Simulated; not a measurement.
# Ba3MgNb2O9, one structure, two calculations

Cell: a computed structure from the Materials Project (it need not be an observed phase), its atoms then relaxed with PBE in this cell.

Space group P-3m1 (No. 164); a = 5.8624, c = 7.1945 Å, γ = 120.00°.

| site | Wyckoff | site symmetry | x | y | z |
| --- | --- | --- | --- | --- | --- |
| Ba1 | 1a | -3m. | 0.0000 | 0.0000 | 0.0000 |
| Ba2 | 2d | 3m. | 0.3333 | 0.6667 | 0.6693 |
| Mg | 1b | -3m. | 0.0000 | 0.0000 | 0.5000 |
| Nb | 2d | 3m. | 0.3333 | 0.6667 | 0.1789 |
| O7 | 6i | .m. | 0.8274 | 0.1726 | 0.6756 |
| O13 | 3e | .2/m. | 0.5000 | 0.0000 | 0.0000 |

One atom of each set is listed.

First run. Level of theory: DFT, PBE, plane waves and PAW, scalar-relativistic, 420 eV cutoff, Γ-centred 5×5×4 k-points, Fermi–Dirac smearing 0.02 eV.

```json
{"site": "Ba1", "V_zz (10²¹ V/m²)": "0.53", "η": "0.00"}
{"site": "Ba2", "V_zz (10²¹ V/m²)": "-0.050", "η": "0.00"}
{"site": "Mg", "V_zz (10²¹ V/m²)": "-0.11", "η": "0.00"}
{"site": "Nb", "V_zz (10²¹ V/m²)": "1.02", "η": "0.00"}
{"site": "O7", "V_zz (10²¹ V/m²)": "0.51", "η": "0.58"}
{"site": "O13", "V_zz (10²¹ V/m²)": "1.96", "η": "0.07"}
```

Second run. The same atoms and settings, except that the functional is r2SCAN and the cutoff is 500 eV.

(1) What does the second run give?

## Answers

(1) 

```
site   V_zz     η  change of V_zz
 Ba1   0.42  0.00           -0.11
 Ba2  0.036  0.00           +0.09
  Mg  -0.11  0.00            0.00
  Nb   0.98  0.00           -0.04
  O7   0.63  0.31           +0.12
 O13   2.19  0.06           +0.23
```

The largest change of V_zz is on O13, from 1.96 to 2.19. In per cent, |V_zz| changes by -22 on Ba, -4 on Nb, +12 to +24 on O (all sites that start above 0.5). Where |V_zz| stays above 0.1, η moves most on O7, from 0.58 to 0.31. V_zz changes sign on Ba2 (same axis).

Without spin–orbit coupling (the program notes it for Ba and Nb) the gradients can shift by some per cent, and by up to a factor of two, as the program warns.
For the second run: At this cell the r2SCAN pressure is -5 GPa, so with r2SCAN the cell would shrink if it were relaxed. The entry's cell may itself be off.

Time and hardware: of two timed runs behind this (inputs of 15 atoms), the shorter needed 49 s of wall time and the longer 86 s, on one thread of Arm Neoverse V2. Launch command: `dft run input.yaml --threads 1 --pin off --max-ram 2560MiB --backend cpu --events-out ev --progress --plain --runs-dir out`. The hosts were shared, and the program was a development build.
